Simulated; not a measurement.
## A series in volume per atom on SnSb

Results calculated with an electronic-structure code, not measured. Periodic Kohn-Sham DFT of a crystal at fixed atoms; pressure and stress are positive in compression; the energy is the free energy less that of spherical unpolarised free atoms; site moments are those in the method's own spheres, positive along +z.

Cell of the first row (space group R-3m, No. 166):
```
cell vectors (Å)
   2.1095     1.2179     3.5008
  -2.1095     1.2179     3.5008
   0.0000    -2.4358     3.5008
atoms (fractions of the cell vectors)
Sn  0.00000  0.00000  0.00000
Sb  0.50000  0.50000  0.50000
```

Settings of every row: method all-electron LAPW; functional LDA; relativity scalar; k mesh 12x12x12; filling fermi-dirac; smearing width 0.05 eV; basis error target 0.5 meV/atom; nucleus gaussian.

Atom start moment: 0 on all atoms.

Limits: no spin-orbit coupling on heavy atoms.

| row | volume per atom (Å³) | energy less free atoms (eV/atom) | pressure (GPa) |
| --- | --- | --- | --- |
| 1 | 26.982 | -4.6688 | 1.352 |
| 2 | 27.556 | -4.671 | -0.041 |
| 3 | 28.13 | -4.6686 | -1.274 |
| 4 | 28.417 | -4.6659 | -1.836 |
| 5 | 28.704 | ? | ? |
| 6 | 28.991 | -4.6574 | -2.86 |
| 7 | 29.278 | -4.6519 | -3.325 |
| 8 | 29.852 | -4.6384 | -4.173 |
| 9 | 30.426 | -4.6221 | -4.919 |

Question: what energy less free atoms and pressure should row 5 give?

Worked fit of energy less free atoms. Take u = (V_r/V)^(2/3) − 1 with V_r = 28.704 Å³ an atom, which is twice the finite (Eulerian) strain; such expansions in the strain, on which the Birch-Murnaghan equation of state is built, carry the rest volume and the bulk modulus. The shown rows have u = 0.04211, 0.02758, 0.01356, 0.00672, -0.00661, -0.01311, -0.0258, -0.0381. Least squares give energy less free atoms = −4.66209 − 0.6283 × u + 11.113 × u² eV/atom; a straight line predicts inner rows, each left out in turn, worse (root mean square 0.0057 against 8e-05 eV/atom). The rows lie off it by 0.0000, 0.0000, 0.0000, -0.0001, 0.0001, 0.0000, 0.0001, -0.0001. Its lowest point lies at u = 0.0283, or V = 27.53 Å³ an atom, and the curvature there gives the bulk modulus at fixed shape and fractions, B = (4/9)(1 + u)² E″(u)/V = 60.8 GPa. Letting shape and atoms relax would as a rule lower it, by much in layered, chain or molecular crystals. The withheld row has u = 0, so the fit gives −4.66209 − 0.6283 × (0) + 11.113 × (0)² = -4.6621 eV/atom.

The calculation gave -4.6621 eV/atom. The fit meets it to the printed digit.

Worked fit of pressure. Take u = (V_r/V)^(2/3) − 1 with V_r = 28.704 Å³ an atom, which is twice the finite (Eulerian) strain; such expansions in the strain, on which the Birch-Murnaghan equation of state is built, carry the rest volume and the bulk modulus. The shown rows have u = 0.04211, 0.02758, 0.01356, 0.00672, -0.00661, -0.01311, -0.0258, -0.0381. Least squares give pressure = −2.3637 + 76.773 × u + 263.12 × u² + 219 × u³ GPa; a parabola predicts inner rows, each left out in turn, worse (root mean square 0.0036 against 0.00056 GPa). The rows lie off it by 0.000, 0.001, 0.000, 0.000, 0.000, 0.000, 0.000, 0.000. The pressure vanishes at u = 0.0280, or V = 27.54 Å³ an atom, and there the bulk modulus at fixed shape and fractions is B = −V dP/dV = (2/3)(1 + u) dP/du = 63.1 GPa. Letting shape and atoms relax would as a rule lower it, by much in layered, chain or molecular crystals. The withheld row has u = 0, so the fit gives −2.3637 + 76.773 × (0) + 263.12 × (0)² + 219 × (0)³ = -2.364 GPa.

The calculation gave -2.364 GPa. The fit meets it to the printed digit.

Time and hardware: 9 timed runs behind this (inputs of 2 atoms) needed 56 to 72 s of wall time each (median 61 s), on one thread of Arm Neoverse V1 or Arm Neoverse V2. Launch command: `dft run input.yaml --threads 1 --pin off --max-ram 3072MiB --backend cpu --events-out ev --progress --plain --runs-dir out`. The hosts were shared, and the program was a development build.
